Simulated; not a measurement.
NaNiO2:

```xyz
4
Lattice="2.6650 -1.4300 0.0000 2.6650 1.4300 0.0000 -1.9577 0.0000 5.2360" Properties=species:S:1:pos:R:3 pbc="T T T"
Ni    0.0000    0.0000    0.0000
Na    1.6862    0.0000    2.6180
O     3.4469    0.0000    1.0734
O    -0.0746    0.0000    4.1626
```

* Program: an electronic-structure code
* Task: single point
* Functional: PBEsol
* Potentials or basis: all-electron LAPW, scalar-relativistic
* Cutoff: 437 eV (chosen from the basis error)
* Basis error allowed: 0.001 eV/atom
* k mesh: 11 × 11 × 5
* Occupations: fermi-dirac, width 0.05 eV
* Spin: collinear spin, ferromagnetic start
* Starting moments: [1.0, 0.0, 0.0, 0.0] μB

On this cell: pressure -6.8 GPa; largest force 1.238 eV/Å; net moment 1.00 μB per cell; site moments Ni +0.74; Na +0.00; O +0.11 μB; band gap on the k mesh none (metal or under the smearing width).

The same run follows on a disturbed copy (atoms moved at random, drawn with an rms of 0.05 Å):

```xyz
4
Lattice="2.6650 -1.4300 0.0000 2.6650 1.4300 0.0000 -1.9577 0.0000 5.2360" Properties=species:S:1:pos:R:3 pbc="T T T"
Ni   -0.0087    0.0060    0.0084
Na    1.6885   -0.0068    2.5975
O     3.4292   -0.0573    1.0591
O    -0.0329    0.0201    4.1847
```

Problem. What changes?

Solution. The energy (extrapolated to zero smearing) moves by -8.1 meV/atom; pressure -5.2 GPa; largest force 0.996 eV/Å; net moment 1.00 μB per cell; site moments Ni +0.73; Na +0.00; O +0.12 μB; band gap on the k mesh none (metal or under the smearing width).

Forces on the atoms (eV/Å):
```
Ni   0.144 -0.402 -0.104
Na   0.031 -0.043  0.159
O   -0.203  0.497 -0.839
O    0.028 -0.052  0.784
```

Stress tensor (GPa, compression positive):
```
-2.77 -0.08 -1.11
-0.08 -6.39  1.13
-1.11  1.13 -6.34
```

Caveats: a cell with one magnetic atom can't hold antiferromagnetic order, which such compounds often take; semilocal functionals often make such compounds metallic where correlation or magnetic order opens a gap, which also shifts bond lengths; forces of over 1 eV/Å show positions far from the minimum, so gaps and moduli don't describe the material at rest (some runs).

Time and hardware: of two timed runs behind this (PBEsol single point; inputs of 4 atoms), the shorter took 83 s of wall time and the longer 4.3 min, on 4 threads of Intel Xeon Platinum 8259CL (Skylake/Cascade Lake). Launch command: `dft run input.yaml --threads 4 --pin off --max-ram 12288MiB --backend cpu --events-out ev --progress --plain --runs-dir out`. The hosts were shared, so the times are rough. The program was a development build.
